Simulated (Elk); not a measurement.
## Doping NaHg2 through the nuclear charge of Hg

The nuclei carry fractional charges, and the cell as many electrons: an alchemical model of alloying.

The cell is held:

```
cell (Å)
  5.0290 0.0000 0.0000
  -2.5145 4.3552 0.0000
  0.0000 0.0000 3.2304
atom  nuclear charge  fractional position
  1  11.00  0.0000 0.0000 0.0000
  2  80.00  0.3333 0.6667 0.5000
  3  80.00  0.6667 0.3333 0.5000
```

The cell is entry 2310236 of the Crystallography Open Database, unrelaxed.

Level of theory: DFT with PBE, scalar-relativistic, in Elk 11.2.3 (with local patches); a Γ-centred 7×7×10 k mesh, Fermi–Dirac smearing of 0.054 eV, R·Kmax = 7.5, lmax = 8, sphere radii Na 2.04, Hg 2.60 bohr, no spin polarisation. all-electron APW+lo with Dirac cores.

Spin–orbit coupling is left out of the bands (the Dirac cores keep it), which matters for the heavy atoms. Elk's basis wasn't converged run by run.

Atoms 2, 3 change charge, and the electrons follow. A fractional atom takes the basis of the next heavier element. The Na 1s level counts as depth below the Fermi level (valence top where gapped). N(EF) comes from the interpolated density of states, gaps from the mesh and a band path.

```
                              charges  gap (eV)  N(EF), interpolated DOS (states/eV/atom)  sphere electrons − Z, atom 2  interstitial electrons  Na 1s (eV)
                        79.60 (Au–Hg)      0.00                                      0.29                        -1.447                   3.932           ?
                        79.80 (Au–Hg)      0.00                                      0.33                        -1.474                   3.984     1029.38
                        80.10 (Hg–Tl)      0.00                                      0.36                        -1.522                   4.073     1029.45
                        80.15 (Hg–Tl)      0.00                                      0.34                        -1.531                   4.091     1029.45
host + 0.30 e on a uniform background      0.00                                      0.34                             ?                   4.244     1029.68
```

Problem. Give the missing entry: row "host + 0.30 e on a uniform background", column "sphere electrons − Z, atom 2".

Solution. -1.461.

Problem. Fill in "Na 1s (eV)" for the row "79.60 (Au–Hg)".

Solution. 1029.24.

Problem. One more run of the series gave gap (eV) = 0.00, N(EF), interpolated DOS (states/eV/atom) = 0.38, sphere electrons − Z, atom 2 = -1.504, interstitial electrons = 4.040, Na 1s (eV) = 1029.41. Which charges did it have?

Solution. 80.00 (Hg). This is the case that was computed; others weren't tested.

Problem. Test the rigid-band picture on the row 80.10 (Hg–Tl).

Solution. It adds 0.20 electrons a cell. With a mean N(EF) of 1.12 states/eV a cell, rigid bands would move the Fermi level by +0.18 eV. The Na 1s level deepens by +0.04 eV. The two needn't agree, since the added charge also shifts the potential at the watched atom.

Timing: 6 timed runs behind this (inputs of 3 atoms) took 42 to 45 s of wall time each (median 44 s), on one thread of Arm Neoverse V2. Launch command: `OMP_NUM_THREADS=1 elk`. The machines were shared with other jobs, which can slow a run.
